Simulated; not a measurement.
The system is TaN.

```
CELL_PARAMETERS angstrom
0.00000 2.21132 2.21132
2.21132 0.00000 2.21132
2.21132 2.21132 0.00000
ATOMIC_POSITIONS crystal
Ta 0.50000 0.50000 0.50000
N 0.00000 0.00000 0.00000
```

The cell comes from a database or a generator and needn't be the stable form of this composition.

Program: an electronic-structure code. Alike in all runs: cell as given; cutoff (eV) 355; basis error allowed 0.001 eV/atom.

**Question.** Order these runs on this cell by their pressure, lowest first.
A. level RPBE; potentials or basis all-electron LAPW, scalar-relativistic; spin off; k mesh 10 × 10 × 10; smearing gaussian 0.02 eV
B. level PBE; potentials or basis all-electron LAPW, scalar-relativistic; spin off; k mesh 10 × 10 × 10; smearing gaussian 0.021 eV
C. level LDA; potentials or basis all-electron LAPW, relativistic spinors; spin SOC, no magnetisation; k mesh 7 × 7 × 7; smearing fermi-dirac 0.05 eV
D. level r2SCAN; potentials or basis all-electron LAPW, scalar-relativistic; spin off; k mesh 10 × 10 × 10; smearing fermi-dirac 0.05 eV

**Answer.** C (-17.2 GPa), D (-6.1 GPa), B (-1.2 GPa), A (3.4 GPa).

Caveats: the k mesh is thin for a metal, which can move the energy by tens of meV per atom (some runs); so large a pressure means that the cell lies far from this level's equilibrium, or that cutoff or potentials fall short (some runs).

Not every run made on this cell is shown here.

Wall-clock times with 2 atoms in the input: PBE single point, 10 s; RPBE single point, 13 s; r2SCAN band structure, 19 s; LDA band structure with spin-orbit coupling, 1.7 min. They ran on one thread of Arm Neoverse V1 or Arm Neoverse V2. Each time covers all that its run computed. The hosts were shared, and the program was a development build.
